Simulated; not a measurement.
**LiPd: computed DOS**

```yaml
crystal:
  lattice:
    - [2.76700, 0.00000, 0.00000]
    - [-1.38350, 2.39629, 0.00000]
    - [0.00000, 0.00000, 4.14900]
  atoms:
    - { symbol: Li, position: [0.66667, 0.33333, 0.00000] }
    - { symbol: Pd, position: [0.00000, 0.00000, 0.50000] }
```

The cell is COD entry 1540314, as deposited and not checked against the literature; nothing was relaxed.

Spin polarisation is left out, and whether a magnetic state lies lower isn't shown here.

The calculation used an electronic-structure code, DFT, PBE, all-electron LAPW, scalar-relativistic.

The runs use a Γ-centred 14×14×8 k mesh, Fermi–Dirac smearing of 0.05 eV, basis error target 0.25 meV/atom, no spin polarisation.

Task: Which of the resolved shells contributes most within 0.3 eV of the Fermi level?

Result: Pd 4d, with 59 % of all states there; Li 2s follows with 25 %.

Task: Where is the centre of the filled Pd 4d states between -14 eV and the top of the filled states?

Result: -2.55 eV from the Fermi level.

Task: Tabulate the density of states.

Result: States per eV and cell, averaged over 0.4 eV, from -5.8 to 4.0 eV, with energies (bin centres) from the Fermi level; empty bins are left out. The partial columns, the largest 2 alone, are projections on Löwdin-orthogonalised atomic shells (those that the program's projection atoms carry: the occupied ones and, for some elements, an empty d or f shell; other empty shells have no column), summed over atoms of an element. Weights on diffuse s and p shells depend on that basis and aren't pure angular character.
```
E (eV)  total  Pd 4d  Li 2s
  -5.7   0.10   0.01   0.07
  -5.3   0.25   0.06   0.13
  -4.9   0.29   0.07   0.16
  -4.5   1.31   0.98   0.24
  -4.1   1.56   1.26   0.21
  -3.7   3.28   3.06   0.16
  -3.3   3.03   2.71   0.28
  -2.9   2.69   2.38   0.22
  -2.5   3.48   3.14   0.16
  -2.1   3.15   2.78   0.17
  -1.7   3.76   3.54   0.09
  -1.3   2.45   2.27   0.10
  -0.9   0.84   0.69   0.09
  -0.5   0.77   0.60   0.10
  -0.1   0.63   0.42   0.13
   0.3   0.53   0.21   0.20
   0.7   0.61   0.17   0.24
   1.1   0.73   0.14   0.28
   1.5   0.74   0.11   0.27
   1.9   0.69   0.08   0.21
   2.3   0.67   0.05   0.16
   2.7   0.59   0.04   0.10
   3.1   0.48   0.02   0.05
   3.5   0.43   0.02   0.05
   3.9   0.54   0.03   0.09
```

The run behind this (2 atoms in its input) took 89 s on one thread of Arm Neoverse N1, with a peak memory of 0.46 GiB. Launch command: `dft run input.yaml --threads 1 --pin off --max-ram 2048MiB --backend cpu --events-out ev --progress --plain --runs-dir out`. The host was shared, so the time is rough. The program was a development build.
